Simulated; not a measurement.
BaAlF₅: 135Ba NMR of the central transition

Cell: a Materials Project structure (computed, not necessarily an observed phase).

Space group P2_12_12_1 (No. 19); a = 4.8748, b = 5.6262, c = 13.7283 Å.

| site | Wyckoff | site symmetry | x | y | z |
| --- | --- | --- | --- | --- | --- |
| Ba | 4a | 1 | 0.7755 | 0.3411 | 0.3420 |
| Al | 4a | 1 | 0.1818 | 0.8505 | 0.4162 |
| F9 | 4a | 1 | 0.9766 | 0.6567 | 0.4992 |
| F13 | 4a | 1 | 0.8940 | 0.8503 | 0.3327 |
| F17 | 4a | 1 | 0.9465 | 0.6002 | 0.0194 |
| F21 | 4a | 1 | 0.6492 | 0.5484 | 0.1670 |
| F25 | 4a | 1 | 0.1994 | 0.4051 | 0.8517 |

One atom of each set is listed.

The numbers come from a DFT calculation (r2SCAN, plane waves and PAW, scalar-relativistic, 500 eV cutoff, Γ-centred 5×4×2 k-points, Fermi–Dirac smearing 0.02 eV).

135Ba has I = 3/2 and Q = 153.0 mb (Pyykkö 2018); at 11.7 T its Larmor frequency is ν₀ = 49.8 MHz (from the bare nuclear moment; shielding lowers the observed one by a per cent or two). Only the quadrupole interaction is simulated: positions count from each site's isotropic chemical shift, and shift anisotropy, dipolar and J coupling are left out.

(1) Simulate the second-order pattern (static powder, Gaussian broadening 20 kHz) of site Ba (12 F at 2.65–3.25 Å).

## Answers

(1) The calculation gives C_Q = -14.8 MHz and η = 0.70, so ν_Q = 7.38 MHz and the centre of gravity lies at -2556 ppm (-127 kHz).

```
offset (kHz)  height
      -681.8       0
      -654.8       0
      -627.7       9
      -600.7      32
      -573.6      34
      -546.5      35
      -519.5      36
      -492.4      37
      -465.4      38
      -438.3      39
      -411.2      41
      -384.2      42
      -357.1      44
      -330.1      46
      -303.0      48
      -276.0      51
      -248.9      54
      -221.8      57
      -194.8      62
      -167.7      68
      -140.7      78
      -113.6     100
       -86.5      91
       -59.5      80
       -32.4      77
        -5.4      76
        21.7      79
        48.7      75
        75.8      91
       102.9      97
       129.9      52
       157.0      40
       184.0      36
       211.1      34
       238.2      32
       265.2      30
       292.3      28
       319.3       8
       346.4       0
       373.4       0
```

Without spin–orbit coupling (the program notes it for Ba) the gradients can shift by some per cent, and by up to a factor of two, as the program warns.

Timing: the run behind this (28 atoms in its input) took 1.8 min on one thread of Intel Xeon 6975P-C (Granite Rapids). Launch command: `dft run input.yaml --threads 1 --pin off --max-ram 2560MiB --backend cpu --events-out ev --progress --plain --runs-dir out`. The host was shared, so the time is rough. The program was a development build.
